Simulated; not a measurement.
**Orbital-resolved density of states of NiHg**

```yaml
crystal:
  lattice:
    - [2.98500, 0.00000, 0.00000]
    - [0.00000, 2.98500, 0.00000]
    - [0.00000, 0.00000, 3.14000]
  atoms:
    - { symbol: Ni, position: [0.50000, 0.50000, 0.50000] }
    - { symbol: Hg, position: [0.00000, 0.00000, 0.00000] }
```

Atoms are numbered in the order listed.

The geometry is COD entry 7221171, unchecked; take it as a test cell.

Spin polarisation is left out, and whether a magnetic state lies lower isn't shown here.

No spin–orbit coupling, which matters for the heavy atoms here.

Theory: DFT, PBE, all-electron LAPW, scalar-relativistic.

Settings: a Γ-centred 14×14×13 k mesh, Fermi–Dirac smearing of 0.05 eV, basis error target 0.25 meV/atom, no spin polarisation.

States per eV for one atom of each kind, in 0.4 eV bins named by their centres, from the Fermi level, projected on a minimal set of Löwdin-orthogonalised atomic shells; orbitals are real harmonics on the Cartesian axes, equal curves share a column, and empty bins are left out, as is all above 6.8 eV, near the top of the computed bands.

Ni1 3d:

```
# E all dz2 dxz=dyz dx2-y2 dxy
-9.1 0.03 0.01 0.01 0.01 0.00
-8.7 0.10 0.03 0.02 0.03 0.01
-8.3 0.11 0.03 0.02 0.02 0.03
-7.9 0.13 0.02 0.04 0.02 0.02
-7.5 0.14 0.00 0.04 0.00 0.05
-7.1 0.11 0.00 0.03 0.00 0.03
-6.7 0.04 0.00 0.01 0.00 0.01
-6.3 0.03 0.00 0.01 0.00 0.01
-5.9 0.03 0.00 0.01 0.00 0.01
-5.5 0.04 0.01 0.01 0.01 0.01
-5.1 0.06 0.00 0.02 0.01 0.01
-4.7 0.08 0.00 0.03 0.01 0.02
-4.3 0.12 0.00 0.04 0.00 0.03
-3.9 0.18 0.01 0.06 0.01 0.05
-3.5 0.20 0.02 0.05 0.01 0.06
-3.1 0.18 0.03 0.03 0.03 0.05
-2.7 0.74 0.06 0.20 0.06 0.23
-2.3 1.29 0.10 0.35 0.15 0.34
-1.9 3.52 0.85 0.49 1.19 0.50
-1.5 5.59 1.50 0.99 1.37 0.74
-1.1 4.51 0.85 0.96 0.50 1.23
-0.7 4.46 0.77 0.94 0.88 0.93
-0.3 0.72 0.23 0.12 0.13 0.13
0.1 0.68 0.17 0.10 0.22 0.10
0.5 0.40 0.08 0.07 0.10 0.07
0.9 0.27 0.05 0.06 0.06 0.05
1.3 0.19 0.03 0.04 0.04 0.04
1.7 0.13 0.02 0.03 0.02 0.03
2.1 0.09 0.01 0.02 0.02 0.02
2.5 0.08 0.01 0.02 0.01 0.01
2.9 0.08 0.01 0.03 0.01 0.01
3.3 0.08 0.00 0.03 0.01 0.02
3.7 0.07 0.00 0.02 0.01 0.02
4.1 0.06 0.00 0.02 0.00 0.02
4.5 0.05 0.00 0.02 0.00 0.02
4.9 0.04 0.00 0.01 0.00 0.01
5.3 0.03 0.00 0.01 0.00 0.01
5.7 0.03 0.00 0.01 0.00 0.01
6.1 0.03 0.00 0.01 0.00 0.01
6.5 0.02 0.00 0.01 0.00 0.01
```

Hg2 5d:

```
# E all dz2 dxz=dyz dx2-y2 dxy
-9.9 0.02 0.01 0.00 0.01 0.00
-9.5 0.07 0.03 0.00 0.03 0.00
-9.1 1.01 0.12 0.18 0.26 0.26
-8.7 3.71 0.64 0.64 1.09 0.71
-8.3 3.89 1.22 0.64 0.78 0.60
-7.9 4.32 0.70 1.05 0.69 0.83
-7.5 4.28 0.47 1.21 0.37 1.02
-7.1 3.84 0.55 0.89 0.46 1.05
-6.7 1.23 0.44 0.09 0.38 0.24
-6.3 0.77 0.34 0.02 0.35 0.03
-5.9 0.20 0.05 0.01 0.10 0.02
-5.5 0.12 0.05 0.01 0.04 0.01
-5.1 0.12 0.05 0.01 0.04 0.01
-4.7 0.10 0.04 0.00 0.05 0.01
-4.3 0.11 0.04 0.00 0.06 0.00
-3.9 0.11 0.04 0.00 0.06 0.00
-3.5 0.07 0.03 0.00 0.03 0.00
-3.1 0.05 0.02 0.00 0.02 0.00
-2.7 0.06 0.02 0.01 0.02 0.01
-2.3 0.09 0.03 0.01 0.04 0.01
-1.9 0.13 0.05 0.01 0.06 0.01
-1.5 0.14 0.04 0.02 0.04 0.02
-1.1 0.11 0.00 0.03 0.00 0.04
-0.7 0.15 0.00 0.05 0.00 0.05
-0.3 0.03 0.00 0.01 0.00 0.01
0.1 0.03 0.00 0.01 0.00 0.01
0.5 0.02 0.00 0.01 0.00 0.01
0.9 0.02 0.00 0.01 0.00 0.01
1.3 0.02 0.00 0.00 0.00 0.00
1.7 0.01 0.00 0.00 0.00 0.00
2.1 0.01 0.00 0.00 0.00 0.00
2.5 0.01 0.00 0.00 0.00 0.00
2.9 0.01 0.00 0.00 0.00 0.00
3.3 0.01 0.00 0.00 0.00 0.00
3.7 0.01 0.00 0.00 0.00 0.00
4.1 0.01 0.00 0.00 0.00 0.00
4.5 0.01 0.00 0.00 0.00 0.00
4.9 0.01 0.00 0.00 0.00 0.00
5.3 0.01 0.00 0.00 0.00 0.00
5.7 0.01 0.00 0.00 0.00 0.00
6.1 0.01 0.00 0.00 0.00 0.00
6.5 0.01 0.00 0.00 0.00 0.00
```

Ni1 4s:

```
# E all
-10.7 0.03
-10.3 0.05
-9.9 0.08
-9.5 0.10
-9.1 0.19
-8.7 0.30
-8.3 0.08
-7.9 0.07
-7.5 0.02
-7.1 0.05
-6.7 0.06
-6.3 0.07
-5.9 0.09
-5.5 0.11
-5.1 0.09
-4.7 0.07
-4.3 0.05
-3.9 0.05
-3.5 0.08
-3.1 0.12
-2.7 0.17
-2.3 0.18
-1.9 0.09
-1.5 0.02
-1.1 0.02
-0.7 0.03
-0.3 0.09
0.1 0.15
0.5 0.12
0.9 0.10
1.3 0.09
1.7 0.08
2.1 0.07
2.5 0.06
2.9 0.06
3.3 0.08
3.7 0.11
4.1 0.14
4.5 0.15
4.9 0.18
5.3 0.20
5.7 0.18
6.1 0.13
6.5 0.10
```

Hg2 6s:

```
# E all
-10.7 0.04
-10.3 0.07
-9.9 0.11
-9.5 0.17
-9.1 0.30
-8.7 0.37
-8.3 0.13
-7.9 0.11
-7.5 0.06
-7.1 0.14
-6.7 0.12
-6.3 0.12
-5.9 0.13
-5.5 0.16
-5.1 0.19
-4.7 0.20
-4.3 0.23
-3.9 0.23
-3.5 0.13
-3.1 0.06
-2.7 0.05
-2.3 0.05
-1.9 0.04
-1.5 0.05
-1.1 0.02
-0.7 0.03
-0.3 0.04
0.1 0.07
0.5 0.08
0.9 0.08
1.3 0.08
1.7 0.08
2.1 0.07
2.5 0.09
2.9 0.10
3.3 0.11
3.7 0.12
4.1 0.13
4.5 0.13
4.9 0.10
5.3 0.06
5.7 0.05
6.1 0.04
6.5 0.03
```

The run behind this (2 atoms in its input) took 2.4 min of wall time on one thread (processor not recorded). The program was a development build.
